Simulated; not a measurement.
Cs2KYF6: reading a single point

```xyz
10
Lattice="0.0000 4.6841 4.6841 4.6841 0.0000 4.6841 4.6841 4.6841 0.0000" Properties=species:S:1:pos:R:3 pbc="T T T"
F     2.1079    4.6841    4.6841
F     4.6841    2.1079    4.6841
F     7.2604    4.6841    4.6841
F     4.6841    7.2604    4.6841
F     4.6841    4.6841    2.1079
F     4.6841    4.6841    7.2604
K     4.6841    4.6841    4.6841
Y     0.0000    0.0000    0.0000
Cs    2.3421    2.3421    2.3421
Cs    7.0262    7.0262    7.0262
```

Method: PBE, no spin polarisation; PAW, plane waves to 420 eV, 5×5×5 Γ-centred mesh, fermi-dirac occupations (width 0.1 eV), atoms fixed.

- Contacts: F–Y at 2.11 Å: least valence density 0.56 e/Å³ and ELF 0.14 there. K–F at 2.58 Å: least valence density 0.14 e/Å³ and ELF 0.04 there, a closed-shell (ionic or weak) contact. Cs–F at 3.32 Å: least valence density 0.05 e/Å³ and ELF 0.03 there, a closed-shell (ionic or weak) contact. Both are smooth PAW fields, read partly inside the augmentation spheres.
- Forces: The largest is on F6 (and as large on other atoms): 1.03 eV/Å, components (0.00, 0.00, -1.03). It makes 180° with the line to a nearest neighbour, Y8 at 2.11 Å, pointing away from it.
- Band edges: Within 0.7 eV of the edges, the states project mainly on F p (97 %) below the gap and on Cs s (62 %) above it.
- Stress: The pressure is 4.6 GPa (compression positive), so with the atoms held at these fractions the cell would first expand; the forces are large, so a full relaxation may end otherwise.
- Charges: Bader charges in e: Cs +0.91, K +0.87, Y +2.28, F -0.83. In the mean Y gives up most and F takes most.
- Electronic structure: The gap is 6.86 eV, direct at the points sampled.
- Formation energy: -3.31 eV an atom against the elements' usual phases (free molecules for gases, crystals otherwise, with no correction for O₂ or N₂), so it is bound against them; other compounds may still compete. Relaxing would lower it.

Origin: a database entry at a rescaled volume.

Run time: the run behind this (10 atoms in its input) took 80 s on one thread (processor not recorded). Launch command: `dft run input.yaml --threads 1 --pin off --max-ram 2560MiB --backend cpu --events-out ev --progress --plain --runs-dir out`. The program was a development build.
